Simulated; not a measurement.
Runs of the program on GdNi. It takes space group Cmcm (No. 63, orthorhombic). The conventional cell has a = 3.778 Å, b = 10.365 Å, c = 4.221 Å, α = 90.00°, β = 90.00°, γ = 90.00°. Around Gd (site symmetry m2m) lie 7 Ni at 2.90 to 2.99 Å. Ni (site symmetry m2m) is surrounded by 2 Ni at 2.58 Å and 6 Gd at 2.90 to 2.92 Å.

| task | level | cell | k mesh | cutoff (eV) | smearing | mesh quality | gap on the mesh (eV) | pressure (GPa) | moment (μB) | relaxed volume (Å³/atom) | largest force (eV/Å) |
| --- | --- | --- | --- | --- | --- | --- | --- | --- | --- | --- | --- |
| single point | r2SCAN50 | as given | 4 × 4 × 3 | 500 | fermi-dirac 0.05 eV | coarse | - | (c) | 14.83 | - | 0.25 |
| single point | HF | as given | 4 × 4 × 3 | 420 | fermi-dirac 0.05 eV | coarse | none | (a) | 15.42 | - | 1.05 |
| relaxation of cell and atoms | BLYP+D4 | relaxed | 8 × 8 × 6 | 420 | fermi-dirac 0.05 eV | not flagged | none | 0.0 | 14.23 | 20.25 | - |
| single point | PBE | as given | 8 × 8 × 6 | 420 | gaussian 0.027 eV | not flagged | none | -0.2 | 14.47 | - | 0.13 |
| single point | PBE | as given | 8 × 8 × 6 | 420 | gaussian 0.028 eV | not flagged | none | -0.2 | 14.47 | - | 0.13 |
| relaxation of cell and atoms | BLYP+D3(BJ) | relaxed | 8 × 8 × 6 | 420 | fermi-dirac 0.05 eV | not flagged | - | 0.0 | 14.23 | (b) | - |

Alike in all rows: potentials or basis built-in PAW; spin collinear, ferromagnetic start.

Question: Estimate the missing entries.

Answer: (a) 25.3; (b) 19.18; (c) 9.8.

Caveats: some runs use coarse meshes; spin-orbit coupling is left out, which moves the levels of the heavy elements; the PAW data sets come from PBE, with cores solved anew for the run's functional, which leaves a small shift of forces and pressure (some runs); without U or exact exchange the f levels are misplaced, which can close gaps and shift moments and volumes (some runs); the magnetic or orbital state may not be the lowest (some runs); the starting moments weren't kept (some runs); the thresholds are loose for stress (some runs); the plane-wave basis is chosen anew once the cell has moved, so the energies of steps on either side of that aren't comparable (some runs).

A k mesh can miss the band edges, and the runs leave out spin-orbit coupling on Gd.

A gap of «none» marks a metal or a gap under the smearing width.

Wall times with 4 atoms in the input: PBE single point (2 runs), 17 s each; BLYP+D3(BJ) cell relaxation, 93 s; BLYP+D4 cell relaxation, 97 s; HF single point, 7.6 min; r2SCAN50 single point, 12 min. They ran on 2 threads of Intel Xeon 6975P-C (Granite Rapids) or Intel Xeon Platinum 8488C (Sapphire Rapids). Launch command: `dft run input.yaml --threads 2 --pin off --max-ram 5632MiB --backend cpu --events-out ev --progress --plain --runs-dir out`. Each time covers all that its run computed. The hosts were shared, so the times are rough. The program was a development build.
